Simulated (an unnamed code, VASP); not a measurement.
**Al48N47 (V_N) in two plane-wave programs**

One calculation is typed for both programs; each brings its own data sets. How far apart do they land? Of the first pair: The structure shown is the start of the unnamed-code relaxation below; VASP solves that cell, so the two are compared at the walk's first step.

Main program and level: unnamed code; plane waves, with VASP 6.6.1 beside it; r2SCAN.

## 1. Set-up

The cell holds 95 atoms: 48 Al and 47 N. Cell: a = 10.761 Å, b = 10.761 Å, c = 9.956 Å, α = 90.0°, β = 90.0°, γ = 120.0°. It derives from AlN (AlN (P6_3mc)). Nearest the centre at fractional (0.667, 0.500, 0.440): Al28 at 1.85 Å, Al42 at 1.85 Å, Al41 at 1.88 Å, Al38 at 1.94 Å, N88 at 3.02 Å, N89 at 3.03 Å, N95 at 3.04 Å, N82 at 3.05 Å. The cell carries charge −1.

## 2. The unnamed code: relaxation, r2SCAN

The unnamed code runs on its PAW soft_1 files.

The two programs are compared at the cell with which this relaxation starts, whose forces are those of its first step.

Input file input.yaml:

```yaml
crystal:
  lattice:
    - [4.65978274, 2.69032688, 0.0]
    - [-4.65978279, 2.69032679, 0.0]
    - [0.0, 0.0, 4.97823886]
  atoms:
    - { symbol: Al, position: [0.0, 0.33333333, 0.49920333] }
    - { symbol: Al, position: [0.33333333, 0.0, 0.49920333] }
    - { symbol: Al, position: [0.66666667, 0.66666667, 0.49920333] }
    - { symbol: Al, position: [0.0, 0.66666667, 0.99920333] }
    - { symbol: Al, position: [0.33333333, 0.33333333, 0.99920333] }
    - { symbol: Al, position: [0.66666667, 0.0, 0.99920333] }
    - { symbol: "N", position: [0.0, 0.33333333, 0.88079667] }
    - { symbol: "N", position: [0.33333333, 0.0, 0.88079667] }
    - { symbol: "N", position: [0.66666667, 0.66666667, 0.88079667] }
    - { symbol: "N", position: [0.0, 0.66666667, 0.38079667] }
    - { symbol: "N", position: [0.33333333, 0.33333333, 0.38079667] }
    - { symbol: "N", position: [0.66666667, 0.0, 0.38079667] }
  supercell: [2, 2, 2]
  defects: [{ vacancy: 79 }]
total_charge: -1
basis:
  ecutwfc: 500
  xc_grid: 2
hamiltonian:
  xc: r2scan
  pseudopotentials: { kind: paw, paw: { folder: soft_1 } }
kpoints:
  mp_grid: { grid: [1, 1, 1], shift: [0.25, 0.25, 0.25] }
magnetization:
  spin_polarized: true
  initial_magnetization: 2
  spin_locking: { lock_magnetization: hard }
scf:
  occupations: { method: fixed }
  max_iter: 60
output:
  forces: true
  charged_corrections: { epsilon: [4.49, 4.49, 4.72], static_epsilon: [8.15, 8.15, 9.65] }
relax:
  f_tol: 0.02
  max_steps: 80
  random_displacement: { amplitude: 0.05, seed: 1191 }
checkpoint:
  write: "../qm1_M2.relax.run"
  compress: false
  write_wavefunctions: true
  write_every: 100000
```

Command:

```sh
> dft run input.yaml --threads 8 --pin off --max-ram 15073MiB --backend cpu --events-out ev --progress --plain --runs-dir out
```

Numbers of over 12 decimals in the logs are rounded to 6 here.

Output:

```text
Warning: This run holds its total moment fixed (magnetization.spin_locking.lock_magnetization: hard) and mixes its density by anderson or broyden (scf.mixing.algorithm, typed or taken by auto). Slabs with a fixed moment have converged under broyden above another state at the same moment, at the default mixing steps and at smaller ones, and under scf.lower_state_search: standard, light or off a state that such a mixer [...]
Engine: dft, aarch64-unknown-linux-gnu
Pseudopotentials: kind: paw
Pseudopotential: Al, paw, valence charge 3, recommended cutoff 500 eV (meta_gga), soft_1/Al.paw
Pseudopotential: N, paw, valence charge 5, recommended cutoff 500 eV (meta_gga), soft_1/N.paw
Functional definition: r2SCAN
  parameter k0 = 0.174
  parameter k1 = 0.065
  parameter a1 = 4.9479
  exchange = r2scan_x(k0 = k0, k1 = k1, a1 = a1)
  correlation = r2scan_c
Crystal: 95 atoms, lattice volume = 998.542 Å³
Basis set: ecut = 500 eV, 25363 PW (Γ), exchange–correlation on 160×160×150 points (8 copies of the dense FFT grid, shifted against one another)
Bands: 286, of which v1, the nominal top of the filled ones, is band 190 counted from 1 (189 counted from 0)
Symmetry: 1 space group operations
k-points: 1
Non-local potential: Al, projectors of the file, l = 0: 2, l = 1: 2, l = 2: 1
Non-local potential: N, projectors of the file, l = 0: 2, l = 1: 2, l = 2: 1
PAW form: soft (Blöchl's): semilocal exchange-correlation on the pseudo side does not see the compensation charge
PAW frozen core: Al, regenerated for the run's functional (the file was generated under x = pbe(κ = 0.804, μ = 0.219515), c = pbe(β = 0.066725))
PAW frozen core: N, regenerated for the run's functional (the file was generated under x = pbe(κ = 0.804, μ = 0.219515), c = pbe(β = 0.066725))
PAW one-centre angular grid: Al, 302 points (default); XC on 160 Gauss nodes
PAW one-centre angular grid: N, 302 points (default); XC on 160 Gauss nodes
Initial density: superposition of atomic densities (chi_scale 0.1, normalization cell, long waves kept (reshape's long-wave potential 0.20 eV rms))
Starting moments: Σ|m| = 2 μB on 95 of 95 sites
Initial wavefunctions: pseudopotential atomic-orbital guess
Functional: x = r2scan, c = r2scan; τ floored in thin density (d = 2e-4 eV/Å³)
SCF iter   1: F=—  HF=-44207.351941 eV  |F-HF|=—  |Δ(HF+E_count)|=         —  Δρ=6.57e-2 (↑6.50e-2 ↓6.57e-2)  dr2=2.11e2  dr2_τ=6.28e0  dr2_m=1.26e-1  M=2.000 μB ∫|m|=2.007 μB  β_m=1.20  ethr=3.10e-3  ⟨swp⟩=5.0  Hψ=1810  notcnv=0  defer=182
preconditioner: auto → Resta (q_TF=auto, 2.323 Å⁻¹)  ε∞=3.3  [insulator: Δε(μ)=0.188 eV  Ē_g=15.133 eV  n_scr=198 (ndim 8)  ℏωp=22.9 eV  f_vac=0.000  ε∞_Penn≈3.3]
spin=Collinear: Resta preconditioning applied to the charge; magnetization (m = ρ↑ − ρ↓) channel mixes plain (no charge-response kernel on spin).
SCF iter   2: F=—  HF=-44166.788650 eV  |F-HF|=—  |Δ(HF+E_count)|=    4.06e1  Δρ=3.40e-2 (↑3.40e-2 ↓3.39e-2)  dr2=5.75e1  dr2_τ=4.75e-1  dr2_m=4.43e-3  M=2.000 μB ∫|m|=2.159 μB  β_m=1.20  ethr=3.10e-3  ⟨swp⟩=3.0  Hψ=982  notcnv=0  defer=187  κ⁻¹=1.0e0(r=1)
SCF iter   3: F=—  HF=-44161.514721 eV  |F-HF|=—  |Δ(HF+E_count)|=    5.27e0  Δρ=1.74e-2 (↑1.73e-2 ↓1.74e-2)  dr2=7.83e0  dr2_τ=7.74e-2  dr2_m=1.23e-3  M=2.000 μB ∫|m|=2.260 μB  β_m=1.20  ethr=3.10e-3  ⟨swp⟩=2.5  Hψ=877  notcnv=0  defer=186  κ⁻¹=6.2e-2(r=2)
SCF iter   4: F=—  HF=-44162.312616 eV  |F-HF|=—  |Δ(HF+E_count)|=   7.98e-1  Δρ=1.15e-2 (↑1.14e-2 ↓1.15e-2)  dr2=2.68e0  dr2_τ=3.81e-2  dr2_m=5.59e-4  M=2.000 μB ∫|m|=2.218 μB  β_m=1.20  ethr=2.06e-3  ⟨swp⟩=2.0  Hψ=497  notcnv=0  defer=187  κ⁻¹=6.7e-3(r=3)
SCF iter   5: F=—  HF=-44162.533420 eV  |F-HF|=—  |Δ(HF+E_count)|=   2.21e-1  Δρ=1.27e-3 (↑1.27e-3 ↓1.21e-3)  dr2=5.08e-2  dr2_τ=8.26e-4  dr2_m=5.36e-4  M=2.000 μB ∫|m|=2.179 μB  β_m=1.20  ethr=7.06e-4  ⟨swp⟩=3.0  Hψ=643  notcnv=0  defer=187  κ⁻¹=7.5e-5(r=4)
SCF iter   6: F=—  HF=-44162.536439 eV  |F-HF|=—  |Δ(HF+E_count)|=   3.02e-3  Δρ=7.22e-4 (↑7.22e-4 ↓7.19e-4)  dr2=1.37e-2  dr2_τ=1.92e-4  dr2_m=1.78e-4  M=2.000 μB ∫|m|=2.175 μB  β_m=1.20  ethr=1.34e-5  ⟨swp⟩=4.0  Hψ=810  notcnv=0  defer=188  κ⁻¹=6.2e-5(r=5)
SCF iter   7: F=—  HF=-44162.539332 eV  |F-HF|=—  |Δ(HF+E_count)|=   2.89e-3  Δρ=2.84e-4 (↑2.84e-4 ↓2.72e-4)  dr2=1.89e-3  dr2_τ=2.25e-5  dr2_m=4.18e-5  M=2.000 μB ∫|m|=2.175 μB  β_m=1.20  ethr=3.59e-6  ⟨swp⟩=3.0  Hψ=687  notcnv=0  defer=188  κ⁻¹=7.0e-6(r=6)
[...]
--- Relaxed structure (10 steps of the walk, 8 accepted, 0 SCFs on fresh bases) ---
  F+E_penalty+E_count = -44165.35315881 eV   max|allowed force component| = 1.596e-2 eV/Å
  atoms:
    - { symbol: Al, position: [-0.00144989, 0.165522, 0.250490] }
    - { symbol: Al, position: [0.165525, -0.000944399, 0.250402] }
    - { symbol: Al, position: [0.332680, 0.332262, 0.249247] }
    - { symbol: Al, position: [-0.00132289, 0.334917, 0.499324] }
    - { symbol: Al, position: [0.162885, 0.164593, 0.499731] }
    - { symbol: Al, position: [0.333246, 0.00168756, 0.499388] }
    - { symbol: N, position: [-0.00347193, 0.165956, 0.440960] }
    - { symbol: N, position: [0.164613, -0.0011252, 0.440944] }
    - { symbol: N, position: [0.325534, 0.329348, 0.439039] }
    - { symbol: N, position: [-0.000826336, 0.332599, 0.191234] }
    - { symbol: N, position: [0.164865, 0.165226, 0.190155] }
    - { symbol: N, position: [0.332918, -0.000548798, 0.191335] }
    - { symbol: Al, position: [-0.00103779, 0.166467, 0.749727] }
    - { symbol: Al, position: [0.165848, -0.000568961, 0.749404] }
    - { symbol: Al, position: [0.332036, 0.332493, 0.749166] }
    - { symbol: Al, position: [-0.00110631, 0.332676, 1.000198] }
    - { symbol: Al, position: [0.165803, 0.165969, 0.999759] }
    - { symbol: Al, position: [0.333108, -0.000253055, 1.000308] }
    - { symbol: N, position: [-0.000977597, 0.166045, 0.940767] }
    - { symbol: N, position: [0.166455, -0.00038226, 0.940492] }
    - { symbol: N, position: [0.331522, 0.332638, 0.939684] }
    - { symbol: N, position: [-0.000247363, 0.333071, 0.690105] }
    - { symbol: N, position: [0.164770, 0.165564, 0.690679] }
    - { symbol: N, position: [0.332133, -0.000897497, 0.690202] }
    - { symbol: Al, position: [-0.000447674, 0.665742, 0.249141] }
    - { symbol: Al, position: [0.166611, 0.499638, 0.250310] }
    - { symbol: Al, position: [0.333601, 0.832966, 0.250496] }
    - { symbol: Al, position: [-0.00344981, 0.830304, 0.499351] }
    - { symbol: Al, position: [0.169264, 0.667695, 0.499706] }
    - { symbol: Al, position: [0.335457, 0.499700, 0.499461] }
    - { symbol: N, position: [0.00703279, 0.670147, 0.438863] }
    - { symbol: N, position: [0.167683, 0.500404, 0.440857] }
    - { symbol: N, position: [0.335831, 0.835057, 0.440971] }
    - { symbol: N, position: [-0.000601592, 0.832608, 0.190382] }
    - { symbol: N, position: [0.167287, 0.666437, 0.189957] }
    - { symbol: N, position: [0.332704, 0.499223, 0.190509] }
    - { symbol: Al, position: [-0.000254215, 0.666372, 0.748769] }
    - { symbol: Al, position: [0.166127, 0.499586, 0.749401] }
    - { symbol: Al, position: [0.333035, 0.833375, 0.749723] }
    - { symbol: Al, position: [-0.000366047, 0.832819, 1.000015] }
    - { symbol: Al, position: [0.166232, 0.666202, 0.999599] }
    - { symbol: Al, position: [0.332399, 0.499222, 1.000139] }
    - { symbol: N, position: [0.000571691, 0.667159, 0.939328] }
    - { symbol: N, position: [0.165651, 0.499203, 0.940452] }
    - { symbol: N, position: [0.333146, 0.833077, 0.940771] }
    - { symbol: N, position: [-0.000822227, 0.833077, 0.690743] }
    - { symbol: N, position: [0.167133, 0.666696, 0.690641] }
    - { symbol: N, position: [0.332740, 0.499783, 0.690826] }
[...]
- { symbol: Al, position: [0.667032, 0.651008, 0.504142] }
    - { symbol: Al, position: [0.829883, 0.510770, 0.496306] }
[...]
- { symbol: N, position: [0.666079, 0.663466, 0.190283] }
    - { symbol: N, position: [0.835622, 0.499568, 0.184529] }
    - { symbol: Al, position: [0.499142, 0.666897, 0.750956] }
    - { symbol: Al, position: [0.665843, 0.500570, 0.743499] }
    - { symbol: Al, position: [0.832869, 0.833833, 0.750919] }
    - { symbol: Al, position: [0.499495, 0.832513, 1.000754] }
    - { symbol: Al, position: [0.666038, 0.664436, 0.998660] }
    - { symbol: Al, position: [0.832708, 0.499276, 0.995642] }
    - { symbol: N, position: [0.498639, 0.665910, 0.941933] }
    - { symbol: N, position: [0.666029, 0.498861, 0.937049] }
    - { symbol: N, position: [0.833427, 0.833336, 0.941889] }
    - { symbol: N, position: [0.499329, 0.833434, 0.690983] }
    - { symbol: N, position: [0.665979, 0.670284, 0.696960] }
    - { symbol: N, position: [0.834456, 0.499395, 0.691164] }
```

Elapsed: 3.8 min, on 8 threads of Arm Neoverse V2, shared host; peak memory 4.3 GiB.

In the SCF lines HF is the Harris–Foulkes energy and dr2 the Hartree energy of the density residual, in eV; the loop may stop once dr2 is under the threshold and the program's other checks hold. Hψ counts applications of the Hamiltonian.

## 3. VASP: single point, r2SCAN, start cell, pair 1

The same cell, functional and mesh now go to VASP, with its own data sets.

Lines of VASP's logs that name or quote its potential files are left out.

Input file INCAR:

```
SYSTEM = Al48N47
PREC = Accurate
ENCUT = 580
EDIFF = 1E-06
NELM = 200
ISMEAR = 0
SIGMA = 0.01
LREAL = Auto
ALGO = Normal
METAGGA = R2SCAN
LASPH = .TRUE.
NELECT = 380
NBANDS = 256
ISPIN = 2
MAGMOM = 0 0 -0 0 0 0 0 0 0 0 0 0 -0 0 0 -0 0 -0 0 0 0 0 0 0 -0 0 -0 0.04 0 0 0 0 0 0 0 0 0 0.05 0 0 0.04 0.04 0 0 0 0 0 0 0.01 -0 0.04 0 0 0 0 0 0 0 0 0 0.04 0 0.01 0 0 0 0 0 0 0 0 0 0.01 0 0.01 0.04 0 0 0 0 0 0.03 0 0 0.02 0.03 0 0.01 0.05 0 -0 0 0 0.05 0.03
LORBIT = 11
LWAVE = .FALSE.
LCHARG = .FALSE.
ISIF = 2
ISYM = 0
NUPDOWN = 2
GGA_COMPAT = .FALSE.
LMIXTAU = .TRUE.
NCORE = 2
```

Input file POSCAR:

```
Al48N47
1.0
    9.3195654863      5.3806537569      0.0000000000
   -9.3195655856      5.3806535849      0.0000000000
    0.0000000000      0.0000000000      9.9564777190
Al N
48 47
Direct
    0.9964108813      0.1614281223      0.2493256220
    0.1649734228      0.9977025343      0.2541014073
    0.3303555380      0.3301246224      0.2458607420
[... 1 atom line left out ...]
    0.1654977903      0.1625803779      0.4964877278
    0.3326357946      0.0012747451      0.5042614609
[... 2 atom lines left out ...]
    0.3339111707      0.3380503086      0.7510232244
[... 3 atom lines left out ...]
    0.9977870852      0.6613426923      0.2499875026
[... 2 atom lines left out ...]
    0.9964078958      0.8295027358      0.4965885667
    0.1677975777      0.6710399167      0.5022774259
    0.3373740942      0.4994006342      0.5013034871
    0.0015189590      0.6717999868      0.7486801267
[... 5 atom lines left out ...]
    0.5015572208      0.1657836248      0.2540591233
[... 1 atom line left out ...]
    0.8296376805      0.3323071945      0.2531321890
    0.5018523387      0.3384572710      0.4983258277
    0.6701050810      0.1719288491      0.4991582506
[... 1 atom line left out ...]
    0.4998628504      0.1621827278      0.7480434557
[... 1 atom line left out ...]
    0.8310579935      0.3318819279      0.7450664994
    0.4979152845      0.3298839492      0.9957750401
[... 2 atom lines left out ...]
    0.4958164023      0.6628426372      0.2521273156
    0.6641648928      0.4973686992      0.2454173121
    0.8379026177      0.8331867237      0.2497476588
    0.4991790054      0.8284596915      0.4984362081
    0.6620007033      0.6631139456      0.5017007160
    0.8280957982      0.4970054642      0.5006114753
    0.5019254635      0.6698541009      0.7455781261
    0.6616564278      0.4991250252      0.7499499533
    0.8386469304      0.8353587854      0.7497291925
[... 1 atom line left out ...]
    0.6649848167      0.6635283040      0.9955304757
    0.8353322738      0.5044216692      0.0024365324
[... 2 atom lines left out ...]
    0.3289073856      0.3286508251      0.4394332136
[... 9 atom lines left out ...]
    0.0050790244      0.6698445591      0.4418614820
[... 2 atom lines left out ...]
    0.0026943317      0.8356445297      0.1946141050
[... 1 atom line left out ...]
    0.3323758631      0.4980639473      0.1857148735
[... 3 atom lines left out ...]
    0.9971113557      0.8293285796      0.6935998046
[... 1 atom line left out ...]
    0.3288525112      0.4991071173      0.6880516578
    0.4953525161      0.1658979916      0.4422610208
[... 1 atom line left out ...]
    0.8315332168      0.3330659825      0.4357172408
    0.4997779917      0.3299083733      0.1868846647
    0.6657756890      0.1681778103      0.1948761454
[... 4 atom lines left out ...]
    0.5015385290      0.3385499180      0.6901997066
    0.6683834771      0.1707041568      0.6936892940
[... 1 atom line left out ...]
    0.4972073314      0.6630104406      0.4368741761
    0.8290931809      0.8312121550      0.4373216235
[... 1 atom line left out ...]
    0.6681917200      0.6636799146      0.1929982725
    0.8282583690      0.4987876385      0.1911745352
[... 4 atom lines left out ...]
    0.6665604995      0.6702090531      0.6935776080
    0.8302103666      0.5021677068      0.6897438224
```

Input file KPOINTS:

```
Points of the shifted mesh
1
Reciprocal
 0.2500000000  0.2500000000  0.2500000000 1
```

PAW data sets: Al and N (PBE family, release 64).

Command:

```sh
> mpirun -np 8 vasp_std
```

Output:

```text
[banner, memory and clock lines left out]
running    8 mpi-ranks, on    1 nodes
[...]
|                                                                             |
|               ----> ADVICE to this user running VASP <----                  |
|                                                                             |
|     You enforced a specific xc type in the INCAR file but a different       |
|     [... a line on the potential file left out ...]
|     I HOPE YOU KNOW WHAT YOU ARE DOING!                                     |
|                                                                             |

 LDA part: xc-table for (None), standard interpolation
 POSCAR, INCAR and KPOINTS ok, starting setup
[...]
entering main loop
       N       E                     dE             d eps       ncg     rms          rms(c)
DAV:   1     0.157705458368E+04    0.15771E+04   -0.19492E+05  1024   0.152E+03
DAV:   2    -0.897193044009E+03   -0.24742E+04   -0.23741E+04  1272   0.303E+02
DAV:   3    -0.109777764502E+04   -0.20058E+03   -0.19847E+03  1232   0.929E+01
DAV:   4    -0.110128546959E+04   -0.35078E+01   -0.34795E+01  1232   0.127E+01
DAV:   5    -0.110135201986E+04   -0.66550E-01   -0.66436E-01  1224   0.164E+00BRMIX: very serious problems
 the old and the new charge density differ
 old charge density:   379.00000 new  380.00000
    0.617E+01
DAV:   6    -0.929510074095E+03    0.17184E+03   -0.41187E+02  1184   0.342E+01    0.273E+01
DAV:   7    -0.895604469579E+03    0.33906E+02   -0.18084E+01  1144   0.102E+01    0.156E+01
DAV:   8    -0.929209125180E+03   -0.33605E+02   -0.12734E+01  1080   0.991E+00    0.889E+00
DAV:   9    -0.885512092966E+03    0.43697E+02   -0.12172E+01  1056   0.827E+00    0.227E+00
[...]
DAV:  23    -0.894686283890E+03   -0.97361E-05   -0.49499E-06  1016   0.610E-03    0.563E-03
DAV:  24    -0.894686287171E+03   -0.32812E-05   -0.11416E-06   712   0.290E-03    0.166E-03
DAV:  25    -0.894686287436E+03   -0.26436E-06   -0.40034E-07   616   0.181E-03
   1 F= -.89468629E+03 E0= -.89468629E+03  d E =-.181874E-34  mag=     2.0000
```

Parts of OUTCAR (step 3):

```text
  FREE ENERGIE OF THE ION-ELECTRON SYSTEM (eV)
  ---------------------------------------------------
  free  energy   TOTEN  =      -894.6862874356 eV

  energy  without entropy=     -894.6862874356  energy(sigma->0) =     -894.68628744

 magnetization (x)
# of ion       s       p       d       tot
------------------------------------------
    1        0.000   0.000   0.000   0.000
    2        0.000  -0.000   0.000   0.000
    3       -0.001  -0.000   0.000  -0.001
    4        0.002   0.003   0.000   0.006
    5        0.004   0.004   0.000   0.008
    6        0.002   0.003   0.000   0.005
    7        0.000   0.000   0.000   0.000
    8        0.001   0.000   0.000   0.001
    9        0.000   0.000   0.000   0.000
   10       -0.000   0.000   0.000   0.000
   11        0.000   0.000   0.000   0.000
   12        0.000   0.000   0.000   0.000
   13       -0.000  -0.000   0.000  -0.001
[...]
--------------------------------------------------
tot          0.256   0.443   0.000   0.698
```

The cell is charged against a uniform background. The PAW data sets were made with PBE, which is usual practice but a small mismatch for other functionals.

## 4. Side by side

Known differences besides the potentials themselves: VASP starts from the moments at which the unnamed code ended; VASP keeps PBE cores, the unnamed code makes them for the functional; fixed occupations in the unnamed code, narrow Gaussian smearing in VASP; the cutoff is 500 eV in the unnamed code and 580 eV in VASP (PREC = Accurate, projectors in real space). Total energies have different zeros and are not compared.

Forces on 9 of the 95 atoms, those with the largest forces and the largest differences (eV/Å; atoms numbered as in POSCAR):

| atom | unnamed code x, y, z | VASP x, y, z |
| --- | --- | --- |
| Al4 | -0.390, -0.603, -0.768 | -0.396, -0.616, -0.757 |
| Al31 | -1.403, 1.285, 0.044 | -1.408, 1.290, 0.048 |
| Al38 | 0.359, -1.041, 1.807 | 0.357, -1.053, 1.807 |
| Al41 | 2.027, -0.555, 0.122 | 2.018, -0.554, 0.134 |
| Al42 | -1.775, 0.843, -0.880 | -1.766, 0.848, -0.885 |
| N57 | -1.579, -0.507, -0.883 | -1.589, -0.512, -0.890 |
| N62 | 0.033, 1.405, 0.286 | 0.033, 1.422, 0.286 |
| N70 | -0.328, 1.850, -0.934 | -0.335, 1.864, -0.946 |
| N75 | 1.172, 0.462, 1.859 | 1.181, 0.468, 1.862 |

The forces differ by 5.6 meV/Å r.m.s., which is 0.8 % of the r.m.s. force of 0.725 eV/Å (both taken over all components). Moments aren't recorded for both runs of this pair, so they may hold unlike magnetic states. The cell carries a charge of -1 e against a uniform background, so its pressure also hangs on how the neutralising background is counted, and in a defect's cell a gap may be the spacing between its levels.

## 5. The unnamed code: relaxation, r2SCAN

This run makes the geometry at which the two programs are then compared.

The structure compared here is the end of the unnamed-code relaxation.

This is the run of step 2 again, met here at its other cell.

[end of part 1 of 2]

[Lines on the potential files, build, host, timing and source positions are cut from VASP's logs without a mark.]

[Logs are printed without paths, hosts, clocks, repeated set-up lines and the standing remarks that a program may print on its own settings, such as how far it seeks lower states.]

[Hosts, paths, dates, database ids (printed as entryN), source tags and the programs' standing remarks are cut or masked in the printed files.]

[VASP runs that did not converge can be left out without a line of their own.]
